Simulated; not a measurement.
# SnTe (Fm-3m): notebook

Aim: see how the results for SnTe move with the level of theory and the settings. Levels: LDA, PBE. Tasks: elastic constants, band structure.

All numbers are computed with an electronic-structure code; they aren't measurements. Logs are shortened: lines on timing, memory, paths and dates and some standing lists are left out, and cuts for length are marked.

**Measured values to compare with.**

From a printed reference work, textbook, for a bulk crystal of SnTe at 300 K: band gap 0.18 eV (direct).

The results are compared with them further down.

## Step 1: The structure

The structure is cubic, space group Fm-3m (No. 225). Conventional cell: a = 6.302 Å, b = 6.302 Å, c = 6.302 Å, α = 90.00°, β = 90.00°, γ = 90.00°. Te (site symmetry m-3m) has 6 Sn at 3.15 Å as nearest neighbours. Sn (site symmetry m-3m) is surrounded by 6 Te at 3.15 Å.

## Step 2: Elastic constants, LDA

input.yaml

```yaml
crystal:
  lattice:
    - [0.0, 3.15085, 3.15085]
    - [3.15085, 0.0, 3.15085]
    - [3.15085, 3.15085, 0.0]
  atoms:
    - { symbol: Te, position: [0.5, 0.5, 0.5] }
    - { symbol: Sn, position: [0.0, 0.0, 0.0] }
hamiltonian:
  xc: lda
  pseudopotentials: { kind: paw }
kpoints:
  mp_grid: { grid: [6, 6, 6] }
scf:
  occupations: { method: fixed }
output:
  forces: true
  stress: true
elastic:
  mode: relaxed_ion
  stencil: two_point
```

Potentials or basis: built-in PAW.

On the command line:

```
dft run input.yaml --threads 2 --pin off --max-ram 5120MiB --backend cpu --events-out ev --progress --plain --runs-dir out
```

What it wrote:

```text
Warning: RAYON_NUM_THREADS=2 ignored (pool sized by the plan → 2); use --threads N
Engine: dft, aarch64-unknown-linux-gnu
Pseudopotentials: kind: paw
Pseudopotential: Te, paw, valence charge 16, recommended cutoff 420 eV (normal), Te.paw
Pseudopotential: Sn, paw, valence charge 14, recommended cutoff 420 eV (normal), Sn.paw
Functional definition: SPW92
  exchange = slater_x
  correlation = pw_c
Crystal: 2 atoms, lattice volume = 62.562 Å³
Basis set: ecut = 420 eV, 1243 PW (Γ)
Bands: 19, of which v1, the nominal top of the filled ones, is band 15 counted from 1 (14 counted from 0)
Symmetry: 48 space group operations
Space group: Fm-3m (ITA 225), of the structure as read, at distance tolerance 4.0e-5 Å
k-points: 16 of 216
Non-local potential: Te, projectors of the file, l = 0: 2, l = 1: 2, l = 2: 2, l = 3: 2
Non-local potential: Sn, projectors of the file, l = 0: 2, l = 1: 2, l = 2: 2, l = 3: 2
PAW form: soft (Blöchl's): semilocal exchange-correlation on the pseudo side does not see the compensation charge
PAW frozen core: Te, regenerated for the run's functional, and the local potential with it (the file was generated under x = pbe(κ = 0.804, μ = 0.2195149727645171), c = pbe(β = 0.06672455060314922))
PAW frozen core: Sn, regenerated for the run's functional, and the local potential with it (the file was generated under x = pbe(κ = 0.804, μ = 0.2195149727645171), c = pbe(β = 0.06672455060314922))
PAW one-centre angular grid: Te, 590 points (default); XC on 64 Gauss nodes
PAW one-centre angular grid: Sn, 590 points (default); XC on 64 Gauss nodes
Initial density: superposition of atomic densities (neutral atoms: chi_scale 0, normalization atom), corrected by the library's trained network
Initial wavefunctions: pseudopotential atomic-orbital guess
Functional: x = slater, c = lda
SCF iter   1: F=—  HF=-12707.274276 eV  |F-HF|=—  |Δ(HF+E_count)|=         —  Δρ=5.28e-3  dr2=7.26e-3  ethr=1.77e-3  ⟨swp⟩=4.9  Hψ=1283  notcnv=0  defer=26
preconditioner: auto → none  [insulator: Δε(μ)=0.107 eV  Ē_g=8.660 eV  n_scr=14 (ndim 8)  ℏωp=14.8 eV  f_vac=0.009  ε∞_Penn≈3.9]
SCF iter   2: F=—  HF=-12707.269023 eV  |F-HF|=—  |Δ(HF+E_count)|=   5.25e-3  Δρ=2.03e-3  dr2=1.06e-3  ethr=2.42e-5  ⟨swp⟩=2.0  Hψ=628  notcnv=0  defer=28
SCF iter   3: F=—  HF=-12707.268712 eV  |F-HF|=—  |Δ(HF+E_count)|=   3.10e-4  Δρ=2.68e-4  dr2=4.04e-5  ethr=3.55e-6  ⟨swp⟩=2.6  Hψ=576  notcnv=0  defer=28
SCF iter   4: F=—  HF=-12707.268707 eV  |F-HF|=—  |Δ(HF+E_count)|=   5.00e-6  Δρ=1.08e-4  dr2=1.79e-5  ethr=1.35e-7  ⟨swp⟩=2.0  Hψ=544  notcnv=0  defer=21
SCF iter   5: F=—  HF=-12707.268706 eV  |F-HF|=—  |Δ(HF+E_count)|=   9.79e-7  Δρ=1.83e-5  dr2=2.38e-7  ethr=5.98e-8  ⟨swp⟩=2.3  Hψ=433  notcnv=0  defer=8
SCF iter   6: F=—  HF=-12707.268707 eV  |F-HF|=—  |Δ(HF+E_count)|=   3.73e-7  Δρ=6.10e-6  dr2=1.69e-8  ethr=7.94e-10  ⟨swp⟩=2.1  Hψ=471  notcnv=0
SCF iter   7: F=—  HF=-12707.268707 eV  |F-HF|=—  |Δ(HF+E_count)|=   8.33e-9  Δρ=4.29e-7  dr2=6.87e-11  ethr=5.63e-11  ⟨swp⟩=2.0  Hψ=530  notcnv=0
SCF iter   8: F=—  HF=-12707.268707 eV  |F-HF|=—  |Δ(HF+E_count)|=  3.64e-12  Δρ=1.60e-7  dr2=1.51e-11  ethr=2.29e-13 (applied; sched 1.00e-12)  ⟨swp⟩=2.0  Hψ=464  notcnv=0
SCF iter   9: F=—  HF=-12707.268707 eV  |F-HF|=—  |Δ(HF+E_count)|=  1.27e-11  Δρ=1.63e-8  dr2=1.58e-13  ethr=5.03e-14 (applied; sched 1.00e-12)  ⟨swp⟩=2.0  Hψ=464  notcnv=0
SCF iter  10: F=-12707.268707 eV  HF=-12707.268707 eV  |F-HF|=3.64e-12  |Δ(HF+E_count)|=  1.82e-12  Δρ=3.29e-9  dr2=5.10e-15  ethr=1.00e-12  ⟨swp⟩=6.6  Hψ=1455  notcnv=0
SCF 1 converged in 10 iterations: F = -12707.268707 eV  dr2 = 5.10e-15
Crystal: 2 atoms, lattice volume = 62.437 Å³
Symmetry: 16 space group operations
k-points: 30 of 216
Initial density: handed on by an earlier stage of this run
Initial wavefunctions: those handed on with the density
iter 1 solved again at ethr=2.55e-8 eV; its pass at ethr=3.10e-3 eV (dr2=7.66e-6 eV) is discarded
SCF iter   1: F=—  HF=-12707.269858 eV  |F-HF|=—  |Δ(HF+E_count)|=         —  Δρ=8.05e-5  dr2=6.44e-6  ethr=2.55e-8  ⟨swp⟩=3.0  Hψ=3171  notcnv=0  defer=49
preconditioner: auto → none  [insulator: Δε(μ)=0.111 eV  Ē_g=8.668 eV  n_scr=14 (ndim 8)  ℏωp=14.9 eV  f_vac=0.006  ε∞_Penn≈3.9]
SCF iter   2: F=—  HF=-12707.269856 eV  |F-HF|=—  |Δ(HF+E_count)|=   1.93e-6  Δρ=3.06e-5  dr2=7.64e-7  ethr=2.15e-8  ⟨swp⟩=2.0  Hψ=688  notcnv=0  defer=24
SCF iter   3: F=—  HF=-12707.269855 eV  |F-HF|=—  |Δ(HF+E_count)|=   1.03e-6  Δρ=1.14e-5  dr2=1.33e-7  ethr=2.55e-9  ⟨swp⟩=2.2  Hψ=773  notcnv=0  defer=5
SCF iter   4: F=—  HF=-12707.269855 eV  |F-HF|=—  |Δ(HF+E_count)|=   3.08e-8  Δρ=2.60e-6  dr2=3.43e-9  ethr=4.42e-10  ⟨swp⟩=2.0  Hψ=685  notcnv=0  defer=5
SCF iter   5: F=—  HF=-12707.269855 eV  |F-HF|=—  |Δ(HF+E_count)|=  6.38e-10  Δρ=3.36e-7  dr2=6.16e-11  ethr=1.14e-11  ⟨swp⟩=2.6  Hψ=943  notcnv=0  defer=5
SCF iter   6: F=—  HF=-12707.269855 eV  |F-HF|=—  |Δ(HF+E_count)|=  3.27e-11  Δρ=1.00e-7  dr2=2.89e-12  ethr=2.05e-13 (applied; sched 1.00e-12)  ⟨swp⟩=2.1  Hψ=1007  notcnv=0  defer=5
SCF iter   7: F=—  HF=-12707.269855 eV  |F-HF|=—  |Δ(HF+E_count)|=    0.00e0  Δρ=2.48e-8  dr2=3.34e-13  ethr=9.63e-15 (applied; sched 1.00e-12)  ⟨swp⟩=2.0  Hψ=1016  notcnv=0  defer=5
SCF iter   8: F=-12707.269855 eV  HF=-12707.269855 eV  |F-HF|=0.00e0  |Δ(HF+E_count)|=  3.64e-12  Δρ=7.10e-9  dr2=2.46e-14  ethr=1.00e-12  ⟨swp⟩=4.7  Hψ=1945  notcnv=0
SCF 2 converged in 8 iterations: F = -12707.269855 eV  dr2 = 2.46e-14
Crystal: 2 atoms, lattice volume = 62.687 Å³
iter 1 solved again at ethr=2.92e-10 eV; its pass at ethr=3.10e-3 eV (dr2=8.77e-8 eV) is discarded
SCF iter   1: F=—  HF=-12707.267395 eV  |F-HF|=—  |Δ(HF+E_count)|=         —  Δρ=8.18e-5  dr2=8.76e-8  ethr=2.92e-10  ⟨swp⟩=2.0  Hψ=2664  notcnv=0  defer=31
preconditioner: auto → none  [insulator: Δε(μ)=0.099 eV  Ē_g=8.649 eV  n_scr=14 (ndim 8)  ℏωp=14.8 eV  f_vac=0.006  ε∞_Penn≈3.9]
SCF iter   2: F=—  HF=-12707.267398 eV  |F-HF|=—  |Δ(HF+E_count)|=   2.95e-6  Δρ=4.09e-5  dr2=2.18e-8  ethr=2.92e-10  ⟨swp⟩=1.0  Hψ=570  notcnv=0  defer=31
SCF iter   3: F=—  HF=-12707.267399 eV  |F-HF|=—  |Δ(HF+E_count)|=   9.82e-7  Δρ=4.50e-7  dr2=2.09e-10  ethr=7.26e-11  ⟨swp⟩=1.0  Hψ=570  notcnv=0  defer=31
SCF iter   4: F=—  HF=-12707.267399 eV  |F-HF|=—  |Δ(HF+E_count)|=  1.46e-11  Δρ=9.88e-8  dr2=6.94e-12  ethr=6.96e-13 (applied; sched 1.00e-12)  ⟨swp⟩=2.6  Hψ=928  notcnv=0  defer=31
SCF iter   5: F=-12707.267399 eV  HF=-12707.267399 eV  |F-HF|=7.28e-12  |Δ(HF+E_count)|=  1.82e-12  Δρ=1.73e-8  dr2=7.05e-14  ethr=1.00e-12  ⟨swp⟩=4.0  Hψ=2598  notcnv=0
SCF 3 converged in 5 iterations: F = -12707.267399 eV  dr2 = 7.05e-14
Symmetry: 8 space group operations
k-points: 46 of 216
iter 1 solved again at ethr=1.89e-9 eV; its pass at ethr=3.10e-3 eV (dr2=5.68e-7 eV) is discarded
SCF iter   1: F=—  HF=-12707.268707 eV  |F-HF|=—  |Δ(HF+E_count)|=         —  Δρ=2.04e-5  dr2=2.93e-7  ethr=1.89e-9  ⟨swp⟩=3.0  Hψ=4865  notcnv=0  defer=56
preconditioner: auto → none  [insulator: Δε(μ)=0.094 eV  Ē_g=8.658 eV  n_scr=14 (ndim 8)  ℏωp=14.8 eV  f_vac=0.006  ε∞_Penn≈3.9]
SCF iter   2: F=—  HF=-12707.268707 eV  |F-HF|=—  |Δ(HF+E_count)|=   4.92e-8  Δρ=8.96e-6  dr2=3.80e-8  ethr=9.76e-10  ⟨swp⟩=1.9  Hψ=1034  notcnv=0  defer=56
SCF iter   3: F=—  HF=-12707.268707 eV  |F-HF|=—  |Δ(HF+E_count)|=   5.86e-9  Δρ=1.77e-6  dr2=1.13e-9  ethr=1.27e-10  ⟨swp⟩=2.0  Hψ=1098  notcnv=0  defer=56
SCF iter   4: F=—  HF=-12707.268707 eV  |F-HF|=—  |Δ(HF+E_count)|=  6.35e-10  Δρ=8.60e-8  dr2=5.47e-12  ethr=3.75e-12  ⟨swp⟩=1.8  Hψ=1065  notcnv=0  defer=56
SCF iter   5: F=—  HF=-12707.268707 eV  |F-HF|=—  |Δ(HF+E_count)|=  1.82e-12  Δρ=4.25e-8  dr2=2.87e-12  ethr=1.82e-14 (applied; sched 1.00e-12)  ⟨swp⟩=2.3  Hψ=1582  notcnv=0  defer=56
SCF iter   6: F=-12707.268707 eV  HF=-12707.268707 eV  |F-HF|=0.00e0  |Δ(HF+E_count)|=    0.00e0  Δρ=9.79e-9  dr2=4.41e-14  ethr=1.00e-12  ⟨swp⟩=3.8  Hψ=3654  notcnv=0
SCF 4 converged in 6 iterations: F = -12707.268707 eV  dr2 = 4.41e-14
iter 1 solved again at ethr=8.33e-11 eV; its pass at ethr=3.10e-3 eV (dr2=2.50e-8 eV) is discarded
SCF iter   1: F=—  HF=-12707.268706 eV  |F-HF|=—  |Δ(HF+E_count)|=         —  Δρ=4.37e-5  dr2=2.49e-8  ethr=8.33e-11  ⟨swp⟩=1.8  Hψ=4033  notcnv=0  defer=47
SCF iter   2: F=—  HF=-12707.268707 eV  |F-HF|=—  |Δ(HF+E_count)|=   8.46e-7  Δρ=2.18e-5  dr2=6.21e-9  ethr=8.30e-11  ⟨swp⟩=1.0  Hψ=874  notcnv=0  defer=47
SCF iter   3: F=—  HF=-12707.268707 eV  |F-HF|=—  |Δ(HF+E_count)|=   2.82e-7  Δρ=3.32e-7  dr2=7.65e-11  ethr=2.07e-11  ⟨swp⟩=1.0  Hψ=874  notcnv=0  defer=47
SCF iter   4: F=—  HF=-12707.268707 eV  |F-HF|=—  |Δ(HF+E_count)|=  1.09e-11  Δρ=7.18e-8  dr2=3.40e-12  ethr=2.55e-13 (applied; sched 1.00e-12)  ⟨swp⟩=2.0  Hψ=1549  notcnv=0  defer=47
SCF iter   5: F=-12707.268707 eV  HF=-12707.268707 eV  |F-HF|=0.00e0  |Δ(HF+E_count)|=  1.82e-12  Δρ=1.44e-8  dr2=3.56e-14  ethr=1.00e-12  ⟨swp⟩=4.0  Hψ=3717  notcnv=0
SCF 5 converged in 5 iterations: F = -12707.268707 eV  dr2 = 3.56e-14
SCF converged after 10 iterations
Free energy (F): -12707.268707 eV
Harris-Foulkes:  -12707.268707 eV  (|F-HF|=3.64e-12)
Internal energy: -12707.268707 eV  (E = F + TS)
E sigma→0 (E₀):  -12707.268707 eV
Fermi energy:    9.286261 eV
--- Per-component energies (eV) ---
  E_band       = -361.562118
  E_kinetic    = 368.352828
  E_local      = -2165.233085  (includes V_loc(G=0)·N_el)
  E_nonlocal   = -333.180218
  E_hartree    = 1352.748533
  E_xc         = -503.679751
  E_vxc        = -204.215846  (∫ρ·V_xc dr)
  E_paw        = -8501.889881  (= ΣΔE_a)
  E_vpaw       = -732.782692  (= ΣTr[D̂ρ^β])
  E_aug_tail   = -0.000168  (compensation charges beyond the density's cutoff)
  E_ewald      = -2925.490525
  E_core_change = 1.103559  (= ΣΔE_core)
  E_smearing   = -0.000000  (= −TS)
  E_closure    = -0.000000  (closes the sum)
  Σ components = -12707.268707   (vs F -12707.268707, Δ=0.00e0)
--- Forces (eV/Å), atoms counted from 1 ---
  atom   1  Te     0.00000000    -0.00000000     0.00000000
  atom   2  Sn    -0.00000000    -0.00000000    -0.00000000
  max |Σ_I F_I| component: 3.25e-29 eV/Å
--- Stress (GPa, compression-positive) ---
       -1.577370       0.000000      -0.000000
       -0.000000      -1.577370      -0.000000
        0.000000      -0.000000      -1.577370
  P = ⅓ Tr σ = -1.5774 GPa (-15.774 kbar)
--- Band table (eV; the first three rows and the last of 16) ---
  k-point 0: bands = ["-27.6045", "-27.6045", "-27.5989", "-27.5989", "-27.5989", "-12.4474", "-12.4474", "-12.4387", "-12.4387", "-12.4387", "-3.5026", "4.4895", "7.2262", "7.2262", "7.2262", "12.6296", "12.6296", "12.6296", "14.1775"]
  k-point 1: bands = ["-27.6045", "-27.6045", "-27.5988", "-27.5987", "-27.5987", "-12.4487", "-12.4487", "-12.4383", "-12.4372", "-12.4372", "-3.2728", "3.4281", "7.2715", "7.2715", "7.9182", "11.6148", "11.6148", "11.6334", "14.1202"]
  k-point 2: bands = ["-27.6043", "-27.6043", "-27.5986", "-27.5984", "-27.5984", "-12.4518", "-12.4518", "-12.4376", "-12.4337", "-12.4337", "-2.6756", "1.7902", "7.4334", "7.4334", "8.6851", "10.2777", "10.2777", "10.2907", "15.2031"]
  k-point 15: bands = ["-27.6047", "-27.6040", "-27.5988", "-27.5980", "-27.5976", "-12.4622", "-12.4464", "-12.4390", "-12.4316", "-12.4277", "-1.8736", "2.0618", "4.1392", "5.0178", "7.4516", "11.4135", "12.8177", "14.6589", "14.8814"]
--- Elastic constants: 2 strain directions × 2 members + reference (group order 48) ---
  dense FFT box of the reference and of every strained cell: 30×30×30
  strains applied: 11, 23; error gains: componentwise 1.00 (the most a stress slope's error grows in a printed constant), spectral 1.73 (1 for all six strains in a standard setting)
  C = ∂σ_k/∂η_j (tension-positive GPa; Voigt order 11 22 33 23 13 12):
       117.591      8.503      8.503      0.000      0.000     -0.000
         8.503    117.591      8.503     -0.000     -0.000      0.000
         8.503      8.503    117.591     -0.000     -0.000      0.000
         0.000      0.000      0.000     14.068     -0.000      0.000
        -0.000     -0.000      0.000      0.000     14.068     -0.000
        -0.000      0.000     -0.000      0.000      0.000     14.068
  reference stress σ⁰ (GPa):      1.577      1.577      1.577      0.000      0.000      0.000
  C* (energy form; C + prestress term) asymmetry max|C*_kj − C*_jk| = 3.553e-15 GPa — a small one proves nothing (zero by symmetry where the batch's group is 432, −43m or m−3m); a large one is finite-difference/SCF noise where every solve meets its electron count
  moduli (Voigt/Reuss/Hill, GPa): K = 44.87/44.87/44.87   G = 30.26/20.01/25.13   E = 63.53   ν = 0.264
  mechanically stable: yes (min eigenvalue of sym C = 14.07 GPa)
  strain η (Voigt 11):  stress-route row diagonal C_11 = 117.59 GPa, energy-path curvature d²(F+E_count+ΔE)/dδ²/Ω₀ = 117.55 GPa
         δ    σ_11 (GPa)             F (eV)   n_scf  n_hpsi   n_pw
    -2.000e-3       1.3390      -12707.2698547       8   10828   1243   relax 0 steps, max|allowed force component| 6.07e-29 eV/Å
     2.000e-3       1.8094      -12707.2673991       5    7928   1243   relax 0 steps, max|allowed force component| 5.51e-29 eV/Å
  strain η (Voigt 23):  stress-route row diagonal C_44 = 14.07 GPa, energy-path curvature d²(F+E_count+ΔE)/dδ²/Ω₀ = 13.28 GPa
         δ    σ_23 (GPa)             F (eV)   n_scf  n_hpsi   n_pw
    -2.000e-3      -0.0281      -12707.2687072       6   14218   1243   relax 0 steps, max|allowed force component| 1.93e-29 eV/Å
     2.000e-3       0.0281      -12707.2687072       5   11967   1243   relax 0 steps, max|allowed force component| 1.26e-29 eV/Å
```

Wall time 4.6 s (2 threads of Arm Neoverse V2, shared host); peak memory 0.36 GiB.

Results:

- Free energy: -12707.2687 eV
- Pressure: -1.6 GPa
- Band gap on the k mesh: 0.10 eV, direct
- Elastic constants C11, C12, C44: 118, 8, 14 GPa
- Voigt bulk modulus: 45 GPa

Levels at points of the mesh, in eV from the valence-band top:
```csv
k point,band 11,band 12,band 13,band 14,band 15,band 16,band 17,band 18,band 19
"(0.00, 0.00, 0.00)",-12.79,-4.80,-2.06,-2.06,-2.06,3.34,3.34,3.34,4.89
"(0.00, 0.00, -0.50)",-11.52,-8.34,-1.71,-1.71,0.00,0.10,0.40,0.40,7.78
"(0.00, -0.50, -0.50)",-11.23,-6.53,-5.50,-3.66,-3.66,2.26,4.90,4.90,6.34
```

Elastic tensor in Voigt notation (GPa, in the Cartesian axes of the cell as first typed):
```
118   8   8   0   0   0
  8 118   8   0   0   0
  8   8 118   0   0   0
  0   0   0  14   0   0
  0   0   0   0  14   0
  0   0   0   0   0  14
```

Caveat: spin-orbit coupling is left out, which moves the levels of the heavy elements; the PAW data sets come from PBE, with cores solved anew for the run's functional, which leaves a small shift of forces and pressure.

(Part 1 of 2 ends here.)
